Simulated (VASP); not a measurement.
# MgTe (P6_3mc) in VASP: notebook

Runs on MgTe. Level: PBEsol. Tasks: single point.

All numbers are computed with VASP 6.6.1; they aren't measurements. Logs are shortened: lines on timing, memory, paths and dates and some standing lists are left out, and cuts for length are marked.

## Step 1: The undisturbed crystal

The structure is hexagonal, space group P6_3mc (No. 186). The conventional cell has a = 4.540 Å, b = 4.540 Å, c = 7.395 Å, α = 90.00°, β = 90.00°, γ = 120.00°. Mg (site symmetry 3m) has 4 Te at 2.74 to 2.79 Å as nearest neighbours. Around Te (site symmetry 3m) lie 4 Mg at 2.74 to 2.79 Å.

## Step 2: Single point, PBEsol (one atom moved)

Input file INCAR:

```
PREC = Accurate
ENCUT = 520
EDIFF = 1E-6
ISMEAR = 0
SIGMA = 0.02
LREAL = F
LASPH = T
NELM = 100
ALGO = Fast
ISIF = 2
LWAVE = F
LCHARG = F
GGA = PS
NBANDS = 16
```

Input file KPOINTS:

```
Automatic mesh
0
Gamma
  9 9 4
```

Input file POSCAR:

```
MgTe
1.0
    4.5400020208      0.0000000000      0.0000000000
   -2.2700010104      3.9317570832      0.0000000000
    0.0000000000      0.0000000000      7.3950000000
Mg Te
2 2
Direct
    0.3333333333      0.6666666667      0.0000000000
    0.6666666667      0.3333333333      0.5000000000
    0.3333333333      0.6666666667      0.3700000000
    0.6723892990      0.3447785979      0.8700000000
```

Potentials or basis: VASP PAW PBE potentials, release 64 (Mg, Te).

Started as:

```
$ cat potpaw_PBE.64/Mg/POTCAR potpaw_PBE.64/Te/POTCAR > POTCAR
$ mpirun -np 1 vasp_std > vasp.out
```

OUTCAR:

```text
PREC = Accurate
   ENCUT = 520
   EDIFF = 1E-6
   ISMEAR = 0
   LREAL = F
   LASPH = T
   NELM = 100
   ISIF = 2
   GGA = PS

 ion  position               nearest neighbor table
   1  0.333  0.667  0.000-   3 2.74   4 2.77   4 2.77   4 2.83
   2  0.667  0.333  0.500-   4 2.74   3 2.79   3 2.79   3 2.79
   3  0.333  0.667  0.370-   1 2.74   2 2.79   2 2.79   2 2.79
   4  0.672  0.345  0.870-   2 2.74   1 2.77   1 2.77   1 2.83

  LATTYP: Found a hexagonal cell.
 ALAT       =     4.5400020208
 C/A-ratio  =     1.6288539005

  Lattice vectors:

 A1 = (   4.5400020208,   0.0000000000,   0.0000000000)
 A2 = (  -2.2700010104,   3.9317570832,   0.0000000000)
 A3 = (   0.0000000000,   0.0000000000,   7.3950000000)

Analysis of symmetry for initial positions (statically):
=====================================================================
 Subroutine PRICEL returns:
 Original cell was already a primitive cell.

 Routine SETGRP: Setting up the symmetry group for a
 hexagonal supercell.

 Subroutine GETGRP returns: Found  2 space group operations
 (whereof  2 operations were pure point group operations)
 out of a pool of 24 trial point group operations.

The static configuration has the point symmetry C_1h.

Analysis of symmetry for dynamics (positions and initial velocities):
=====================================================================
 Subroutine PRICEL returns:
 Original cell was already a primitive cell.

 Routine SETGRP: Setting up the symmetry group for a
 hexagonal supercell.

 Subroutine GETGRP returns: Found  2 space group operations
 (whereof  2 operations were pure point group operations)
 out of a pool of 24 trial point group operations.

The dynamic configuration has the point symmetry C_1h.

 Subroutine INISYM returns: Found  2 space group operations
 (whereof  2 operations are pure point group operations),
 and found     1 'primitive' translations

----------------------------------------------------------------------------------------

                                     Primitive cell

  volume of cell :     132.0021

  direct lattice vectors                    reciprocal lattice vectors
     4.540002021  0.000000000  0.000000000     0.220264219  0.127169606  0.000000000
    -2.270001010  3.931757083  0.000000000     0.000000000  0.254339212  0.000000000
     0.000000000  0.000000000  7.395000000     0.000000000  0.000000000  0.135226504

  length of vectors
     4.540002021  4.540002021  7.395000000     0.254339212  0.254339212  0.135226504

  position of ions in fractional coordinates (direct lattice)
     0.333333333  0.666666667  0.000000000
     0.666666667  0.333333333  0.500000000
     0.333333333  0.666666667  0.370000000
     0.672389299  0.344778598  0.870000000

  ion indices of the primitive-cell ions
   primitive index   ion index
                 1           1
                 2           2
                 3           3
                 4           4

----------------------------------------------------------------------------------------

 KPOINTS: Automatic mesh

Automatic generation of k-mesh.
 Grid dimensions read from file:
 generate k-points for:    9    9    4

 Generating k-lattice:

  Cartesian coordinates                     Fractional coordinates (reciprocal lattice)
     0.024473802  0.014129956  0.000000000     0.111111111  0.000000000  0.000000000
     0.000000000  0.028259912  0.000000000     0.000000000  0.111111111  0.000000000
     0.000000000  0.000000000  0.033806626     0.000000000  0.000000000  0.250000000

  Length of vectors
     0.028259912  0.028259912  0.033806626

  Shift w.r.t. Gamma in fractional coordinates (k-lattice)
     0.000000000  0.000000000  0.000000000

 Subroutine IBZKPT returns following result:
 ===========================================

 Found     95 irreducible k-points:

 Following reciprocal coordinates:
            Coordinates               Weight
  0.000000  0.000000  0.000000      1.000000
  0.111111  0.000000  0.000000      4.000000
  0.000000  0.111111  0.000000      2.000000
  0.222222 -0.000000  0.000000      4.000000
  0.000000  0.222222  0.000000      2.000000
  0.333333 -0.000000  0.000000      4.000000
[... 16 lines left out ...]
 -0.222222 -0.444444  0.000000      4.000000
  0.444444  0.333333  0.000000      4.000000
 [... further k-points ...]
   k-points           NKPTS =     95   k-points in BZ     NKDIM =     95   number of bands    NBANDS=     16
   number of dos      NEDOS =    301   number of ions     NIONS =      4
   total plane-waves  NPLWV =  72576
   dimension x,y,z NGX =    36 NGY =   36 NGZ =   56
   dimension x,y,z NGXF=    72 NGYF=   72 NGZF=  112
   ions per type =               2   2
   NGX,Y,Z   is equivalent  to a cutoff of  13.18, 13.18, 12.59 a.u.
   NGXF,Y,Z  is equivalent  to a cutoff of  26.36, 26.36, 25.18 a.u.
 SYSTEM =  unknown system
   PREC   = accura    normal or accurate (medium, high low for compatibility)
   ISTART =      0    job   : 0-new  1-cont  2-samecut
   ICHARG =      2    charge: 1-file 2-atom 10-const
   ISPIN  =      1    spin polarized calculation?
   LNONCOLLINEAR =      F non collinear calculations
   LSORBIT =      F    spin-orbit coupling
   LASPH  =      T    aspherical Exc in radial PAW
   ENCUT  =  520.0 eV  38.22 Ry    6.18 a.u.   8.44  8.44 13.75*2*pi/ulx,y,z
   NELM   =    100;   NELMIN=  2; NELMDL= -5     # of ELM steps
   EDIFF  = 0.1E-05   stopping-criterion for ELM
   LREAL  =      F    real-space projection
   EDIFFG = 0.1E-04   stopping-criterion for IOM
   NSW    =      0    number of steps for IOM
   IBRION =     -1    ionic relax: 0-MD 1-quasi-New 2-CG
   NFREE  =      0    steps in history (QN), initial steepest desc. (CG)
   ISIF   =      2    stress and relaxation
   ISYM   =      2    0-nonsym 1-usesym 2-fastsym
   POTIM  = 0.5000    time-step for ionic-motion
   TEBEG  =    0.0;   TEEND  =   0.0 temperature during run
   PSTRESS=    0.0 pullay stress
   NELECT =      16.0000    total number of electrons
   NUPDOWN=      -1.0000    fix difference up-down
   EMIN   =  10.00;   EMAX   =-10.00  energy-range for DOS
   EFERMI =   0.00;   METHOD = LEGACY
   ISMEAR =     0;   SIGMA  =   0.02  broadening in eV -4-tet -1-fermi 0-gaus
   EFERMI_NEDOS =   21; number of points for ismear=-14 and -15
   IALGO  =     68    algorithm
   IMIX   =      4    mixing-type and parameters
     AMIX     =   0.40;   BMIX     =  1.00
     AMIX_MAG =   1.60;   BMIX_MAG =  1.00
  volume/ion in A,a.u.               =      33.00       222.70
  Fermi-wavevector in a.u.,A,eV,Ry     =   0.810192  1.531041  8.931011  0.656411
  Thomas-Fermi vector in A             =   1.919322
   LORBIT       =      0    0 simple, 1 ext, 2 COOP (PROOUT), +10 PAW based schemes
   GGA     = PS    functional components
   LHFCALC =     F    Hartree Fock is set to
   AEXX    =    0.0000 exact exchange contribution
   IVDW    =     0    specifies the selected vdW correction
   LEPSILON=     F    determine dielectric tensor
   LRPA    =     F    only Hartree local field effects (RPA)
 non-spin polarized calculation
 RMM-DIIS sequential band-by-band and
 Gauss-broadening in eV      SIGMA  =   0.02
  energy-cutoff  :      520.00
  volume of cell :      132.00
 maximum number of plane-waves:      3592
 NGX is ok and might be reduce to    36
   NGX = 17   NGY = 17   NGZ = 27

 number of electron      16.0000001 magnetization

 Free energy of the ion-electron system (eV)
  ---------------------------------------------------
  ext. energy  EPLUGINS =         0.00000000
  ---------------------------------------------------
  free energy    TOTEN  =       -13.77623175 eV

  energy without entropy =      -13.77623175  energy(sigma->0) =      -13.77623175

 E-fermi :   2.1223     XC(G=0):  -8.0781

 val. band max:        2.0030044504   @ k =   0.0000   0.0000   0.0000
 cond. band min:       4.4096187415   @ k =   0.0000   0.0000   0.0000
 fundamental gap:      2.4066142912
 Fermi energy:         2.1222527652

 k-point     1 :       0.0000    0.0000    0.0000
  band No.  band energies     occupation
      1      -8.3566      2.00000
      2      -7.7175      2.00000
      3      -1.4404      2.00000
      4       1.4564      2.00000
      5       1.5173      2.00000
      6       1.8950      2.00000
[... 8 lines left out ...]
     15       8.3029      0.00000
     16       9.1118      0.00000

 k-point     2 :       0.1111    0.0000    0.0000
  band No.  band energies     occupation
      1      -8.3014      2.00000
      2      -7.6871      2.00000
      3      -1.3588      2.00000
      4       1.0109      2.00000
      5       1.3783      2.00000
      6       1.4613      2.00000
[... 8 lines left out ...]
     15       8.4830      0.00000
     16       8.5281      0.00000

 k-point     3 :       0.0000    0.1111    0.0000
  band No.  band energies     occupation
      1      -8.3020      2.00000
      2      -7.6868      2.00000
      3      -1.3597      2.00000
      4       1.0459      2.00000
      5       1.3396      2.00000
      6       1.4807      2.00000
[... 8 lines left out ...]
     15       8.4880      0.00000
     16       8.5714      0.00000

 k-point     4 :       0.2222   -0.0000    0.0000
  band No.  band energies     occupation
      1      -8.1491      2.00000
      2      -7.6126      2.00000
      3      -1.1347      2.00000
      4       0.1706      2.00000
      5       0.5740      2.00000
      6       1.1235      2.00000
[... 8 lines left out ...]
     15       8.6218      0.00000
     16       8.9875      0.00000

 k-point     5 :       0.0000    0.2222    0.0000
  band No.  band energies     occupation
      1      -8.1517      2.00000
      2      -7.6112      2.00000
      3      -1.1385      2.00000
      4       0.1864      2.00000
      5       0.6132      2.00000
      6       1.0907      2.00000
[... 8 lines left out ...]
     15       8.6242      0.00000
     16       8.9846      0.00000

 k-point     6 :       0.3333   -0.0000    0.0000
  band No.  band energies     occupation
      1      -7.9436      2.00000
      2      -7.5414      2.00000
      3      -0.9370      2.00000
      4      -0.4221      2.00000
      5      -0.1444      2.00000
      6       0.8837      2.00000
[... 8 lines left out ...]
     15       8.9103      0.00000
     16       9.9072      0.00000
[... 267 lines left out ...]
 k-point    21 :      -0.4444    0.2222    0.0000
  band No.  band energies     occupation
      1      -7.8372      2.00000
      2      -7.5205      2.00000
      3      -0.8136      2.00000
      4      -0.4904      2.00000
      5      -0.1609      2.00000
      6       0.3724      2.00000
[... 8 lines left out ...]
     15       8.9394      0.00000
     16       9.0852      0.00000

 k-point    22 :       0.3333    0.2222    0.0000
  band No.  band energies     occupation
      1      -7.6851      2.00000
      2      -7.5228      2.00000
      3      -0.8665      2.00000
      4      -0.6182      2.00000
      5      -0.0923      2.00000
      6       0.1492      2.00000
[... 8 lines left out ...]
     15       9.0821      0.00000
     16       9.5195      0.00000

 k-point    23 :      -0.2222   -0.4444    0.0000
  band No.  band energies     occupation
      1      -7.6931      2.00000
      2      -7.5158      2.00000
      3      -0.8801      2.00000
      4      -0.5763      2.00000
      5      -0.1039      2.00000
      6       0.1307      2.00000
[... 8 lines left out ...]
     15       9.1139      0.00000
     16       9.4753      0.00000

 k-point    24 :       0.4444    0.3333    0.0000
  band No.  band energies     occupation
      1      -7.6796      2.00000
      2      -7.5276      2.00000
      3      -0.8732      2.00000
      4      -0.6223      2.00000
      5      -0.0877      2.00000
      6       0.1550      2.00000
[... 8 lines left out ...]
     15       9.1600      0.00000
     16       9.4796      0.00000

 [... further k-points ...]

------------------------ aborting loop because EDIFF is reached ----------------------------------------

  FORCE on cell =-STRESS in cart. coord.  units (eV):
  Direction    XX          YY          ZZ          XY          YZ          ZX
  --------------------------------------------------------------------------------------
  -------------------------------------------------------------------------------------
  Total        0.3375565     -0.1019262      1.0346058      0.0000000      0.1484194      0.0000000
  in kB        4.0970967     -1.2371309     12.5575402      0.0000000      1.8014418      0.0000000
  external PRESSURE =       5.1391687 kB  Pullay stress =       0.0000000 kB

 VOLUME and BASIS-vectors are now :
 -----------------------------------------------------------------------------
  energy-cutoff  :      520.00
  volume of cell :      132.00
      direct lattice vectors                 reciprocal lattice vectors
     4.540002021  0.000000000  0.000000000     0.220264219  0.127169606  0.000000000
    -2.270001010  3.931757083  0.000000000     0.000000000  0.254339212  0.000000000
     0.000000000  0.000000000  7.395000000     0.000000000  0.000000000  0.135226504

 POSITION                                       TOTAL-FORCE (eV/Angst)
 -----------------------------------------------------------------------------------
     -0.00000      2.62117      0.00000        -0.000000      0.170649     -0.209895
      2.27000      1.31059      3.69750         0.000000      0.003619     -0.214607
     -0.00000      2.62117      2.73615         0.000000      0.005950      0.216181
      2.27000      1.35559      6.43365         0.000000     -0.180218      0.208321
 -----------------------------------------------------------------------------------
    total drift:                                0.000000      0.000071      0.000374

  FREE ENERGIE OF THE ION-ELECTRON SYSTEM (eV)
  ---------------------------------------------------
  free  energy   TOTEN  =       -13.7762317465 eV

  energy  without entropy=      -13.7762317465  energy(sigma->0) =      -13.77623175
```

Run time: 85 s. Hardware: 1 thread of Intel Xeon 6975P-C (Granite Rapids), shared host; peak memory 0.38 GiB.

What came out:

| Item | Value |
| --- | --- |
| Free energy | -13.7762 eV |
| Pressure | 0.5 GPa |
| Largest force | 0.275 eV/Å |
| Band gap on the k mesh | 2.41 eV, direct |

Forces on the atoms (eV/Å):
```
Mg   0.000  0.171 -0.210
Mg   0.000  0.004 -0.215
Te   0.000  0.006  0.216
Te   0.000 -0.180  0.208
```

Stress tensor (GPa, compression positive):
```
 0.41  0.00  0.00
 0.00 -0.12  0.18
 0.00  0.18  1.26
```

Caveat: the PAW data sets were made with another functional, which shifts forces and pressure a little; spin-orbit coupling is left out, which moves the levels of the heavy elements.

## Step 3: Single point, PBEsol (strained and moved within the space group)

Input file INCAR:

```
PREC = Accurate
ENCUT = 520
EDIFF = 1E-6
ISMEAR = 0
SIGMA = 0.02
LREAL = False
LASPH = True
NELM = 100
ALGO = Fast
ISIF = 2
LWAVE = False
LCHARG = True
GGA = PS
LELF = True
LVHAR = True
NBANDS = 16
```

KPOINTS is that of step 2.

Input file POSCAR:

```
MgTe
1.0
    4.5112184080      0.0000000000      0.0000000000
   -2.2556092040      3.9068297433      0.0000000000
    0.0000000000      0.0000000000      8.0136657000
Mg Te
2 2
Direct
    0.3333333333      0.6666666667      0.0081135903
    0.6666666667      0.3333333333      0.5081135903
    0.3333333333      0.6666666667      0.3618864097
    0.6666666667      0.3333333333      0.8618864097
```

Potentials or basis: VASP PAW PBE potentials, release 64 (Mg, Te).

Started as:

```
$ cat potpaw_PBE.64/Mg/POTCAR potpaw_PBE.64/Te/POTCAR > POTCAR
$ mpirun -np 1 vasp_std > vasp.out
```

It took 37 s on 1 thread of Intel Xeon 6975P-C (Granite Rapids), shared host; peak memory 0.29 GiB.

The run converged. Its results:

| Item | Value |
| --- | --- |
| Free energy | -13.6496 eV |
| Pressure | -2.0 GPa |
| Largest force | 0.274 eV/Å |
| Band gap on the k mesh | 1.75 eV, direct |

Forces on the atoms (eV/Å):
```
Mg   0.000  0.000 -0.274
Mg   0.000  0.000 -0.274
Te   0.000  0.000  0.274
Te   0.000  0.000  0.274
```

Stress tensor (GPa, compression positive):
```
-1.26  0.00  0.00
 0.00 -1.26  0.00
 0.00  0.00 -3.47
```

Levels at points of the mesh, in eV from the valence-band top:
| k point | band 4 | band 5 | band 6 | band 7 | band 8 | band 9 | band 10 | band 11 | band 12 | band 13 |
| --- | --- | --- | --- | --- | --- | --- | --- | --- | --- | --- |
| (0.00, 0.00, 0.00) | -0.65 | -0.34 | -0.34 | 0.00 | 0.00 | 1.75 | 3.14 | 4.90 | 5.29 | 5.29 |
| (0.00, 0.00, 0.50) | -2.46 | -0.18 | -0.18 | -0.18 | -0.18 | 3.30 | 3.30 | 5.10 | 5.10 | 5.55 |

Caveat: the PAW data sets were made with another functional, which shifts forces and pressure a little; spin-orbit coupling is left out, which moves the levels of the heavy elements; an odd mesh through Γ misses points on the zone boundary, where band edges often lie.
